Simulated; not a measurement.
Crystal: ZrBrN.

```
CELL_PARAMETERS angstrom
3.61974 0.00000 0.00000
0.00000 4.11929 0.00000
0.00000 0.00000 9.02239
ATOMIC_POSITIONS crystal
Zr 0.50000 0.00000 0.90199
Zr 0.00000 0.50000 0.09801
Br 0.50000 0.50000 0.32986
Br 0.00000 0.00000 0.67014
N 0.50000 0.50000 0.96949
N 0.00000 0.00000 0.03051
```

The cell is a database's computed one.

Base run:

| Quantity | Value |
| --- | --- |
| Program | unnamed code |
| Functional | LDA |
| Potentials or basis | all-electron LAPW, scalar-relativistic |
| Cutoff | 294 eV (chosen from the basis error) |
| Basis error allowed | 0.002 eV/atom |
| k mesh | 7 × 7 × 3 |
| Occupations | fermi-dirac, width 0.05 eV |
| Spin | no spin polarisation |

Its results: band gap on the k mesh 1.73 eV, direct; pressure -4.5 GPa; largest force 0.357 eV/Å.

The run is repeated on the same cell with these changes: functional from LDA to r2SCAN. What comes out?

Band gap on the k mesh 2.21 eV, direct; pressure -0.1 GPa; largest force 0.038 eV/Å.

r2SCAN gives the wider gap, since meta-GGAs in the generalised Kohn-Sham scheme recover part of the derivative discontinuity.

Wall times with 6 atoms in the input: LDA band structure, 16 s; r2SCAN band structure, 16 s. They ran on 4 threads of Intel Xeon 6975P-C (Granite Rapids). The times give a sense of scale, and aren't a controlled comparison. The hosts were shared, so the times are rough. The program was a development build.
